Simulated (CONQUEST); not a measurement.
Runs of CONQUEST 1.3 on MnRh. It takes space group Pm-3m (No. 221, cubic). Conventional cell: a = 3.044 Å, b = 3.044 Å, c = 3.044 Å, α = 90.00°, β = 90.00°, γ = 90.00°. Rh (site symmetry m-3m) has 8 Mn at 2.64 Å as nearest neighbours. Around Mn (site symmetry m-3m) lie 8 Rh at 2.64 Å. 

```tsv
level	potentials or basis	cell	gap on the mesh (eV)	pressure (GPa)	moment (μB)	largest force (eV/Å)
PBEsol	PseudoDojo NC PBEsol, DZP, grid cutoff 150 Ha	as given	none	-7.7	4.09	-
PBE	PseudoDojo NC PBE, DZP, grid cutoff 150 Ha	as given	none	(a)	4.09	-
PBE	PseudoDojo NC PBE, DZP, grid cutoff 150 Ha	atoms moved at random, drawn with an rms of 0.05 Å	none	0.7	4.09	0.48
PBEsol	PseudoDojo NC PBEsol, DZP, grid cutoff 150 Ha	atoms moved at random, drawn with an rms of 0.05 Å	none	-7.5	4.09	0.44
```

Alike in all rows: task single point; spin collinear, ferromagnetic start; k mesh 9 × 9 × 9; smearing fermi-dirac 0.05 eV.

Fill in the values left out.

(a) 0.2.

Caveats: moments can come out somewhat high in this basis; the basis of atomic orbitals isn't converged, which shifts pressures, moduli and gaps.

A k mesh can miss the band edges, and the runs leave out spin-orbit coupling on Rh.

A gap of «none» marks a metal or a gap under the smearing width.

Wall times: PBEsol single point (2 runs), 3.3 to 5.5 min each on one thread of Intel Xeon 6975P-C (Granite Rapids); PBE single point (2 runs), 5.1 to 5.6 min each on one thread of Intel Xeon at 2.8 GHz (Skylake/Cascade Lake). Launch command: `OMP_NUM_THREADS=1 Conquest`. This isn't a like-for-like benchmark. The hosts were shared, so the times are rough.
